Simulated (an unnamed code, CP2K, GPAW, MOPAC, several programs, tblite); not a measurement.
What each method gives for Cs₂S₃ (Cmc2_1)

Cs₂S₃ (started from an entry of an open crystallographic database), relaxed with r2SCAN in the unnamed code, was computed with several methods. Space group Cmc2_1 (No. 36), orthorhombic; conventional cell a = 7.727 Å, b = 11.129 Å, c = 8.174 Å, 35.15 Å³ an atom. Cs is surrounded by 8 S at 3.42–4.01 Å; Cs is surrounded by 7 S at 3.48–3.67 Å; S is surrounded by 2 S at 2.09 Å and 3 Cs at 3.42–4.01 Å; S is surrounded by 1 S at 2.09 Å and 6 Cs at 3.52–3.67 Å. (Simulation; spin polarisation is off.)

```
Cs S
1.0
     3.86343   -5.56470    0.00000
     3.86343    5.56470    0.00000
     0.00000    0.00000    8.17423
Cs S
4 6
Direct
  0.89527 0.10473 0.96601
  0.10473 0.89527 0.46601
  0.42521 0.57479 0.69467
  0.57479 0.42521 0.19467
  0.20183 0.79817 0.99301
  0.79817 0.20183 0.49301
  0.37985 0.05682 0.85291
  0.62015 0.94318 0.35291
  0.94318 0.62015 0.85291
  0.05682 0.37985 0.35291
```

Gaps and times are for a single point on this cell; volume and bulk modulus come from each method's own relaxation or energy curve at fixed shape, which is too stiff where a cell has free coordinates or axes. Times are rough, from shared hosts (Arm Neoverse V2), and each method has its own mesh and cell size. A double dagger marks a value from a curve with shape and coordinates held. GFN1-xTB (tblite) and PM6 (MOPAC): levels, charges or heat of formation failed a check of plausibility, so no values are given. PM6 (MOPAC), PM7 (MOPAC), GFN1-xTB (tblite), GFN2-xTB (tblite) treat a cluster of cells at its zone centre, which samples few k points: where these miss a band edge, the gap comes out too large for that reason alone. Gaps from k meshes are read at a limited set of points (mesh, symmetry points, PBE's band edges), so each method's own least gap may be somewhat smaller. xTB and the PM methods were fitted mostly to molecules, and can miss a solid's gap by electronvolts. Minimal bases can be far off for gaps. GLLB-SC's gap includes the derivative discontinuity. d marks a direct gap, i an indirect one (no mark: not told apart), a dash a value that wasn't computed or didn't pass its checks.

```csv
method,kind,gap (eV),own volume (Å³/atom),bulk modulus (GPa),atoms computed,processor time
GFN1-xTB (tblite),tight binding,–,–,–,40,–
PM6 (MOPAC),semi-empirical,–,–,–,40,–
GFN2-xTB (tblite),tight binding,1.21,–,–,40,–
PM7 (MOPAC),semi-empirical,4.64,35.80‡,41‡,40,–
"light PBE (260 eV, its own mesh)",light plane-wave,1.39 i,36.23‡,24‡,10,7.3 s
PBE/SZV (CP2K),small basis,0.83 i,–,–,10,–
PBE,semilocal,1.38 i,36.85,23‡,10,37 s
PBE/DZVP (CP2K),small basis,1.30 i,36.11‡,25‡,10,–
r2SCAN,semilocal,1.66 i,35.15,27‡,10,74 s
GLLB-SC (GPAW),model potential,2.99,–,–,10,–
```

Against r2SCAN (1.66 eV) the nearest gap at the points sampled is that of light PBE (260 eV, its own mesh) (-0.27 eV) and the farthest that of PM7 (MOPAC) (+2.99 eV). r2SCAN is only a yardstick of convenience: semilocal gaps usually lie below measured ones, which GLLB-SC and hybrids aim to mend.

Volumes against r2SCAN's: PBE +4.8 %.

The runs are scalar-relativistic, without spin-orbit coupling.
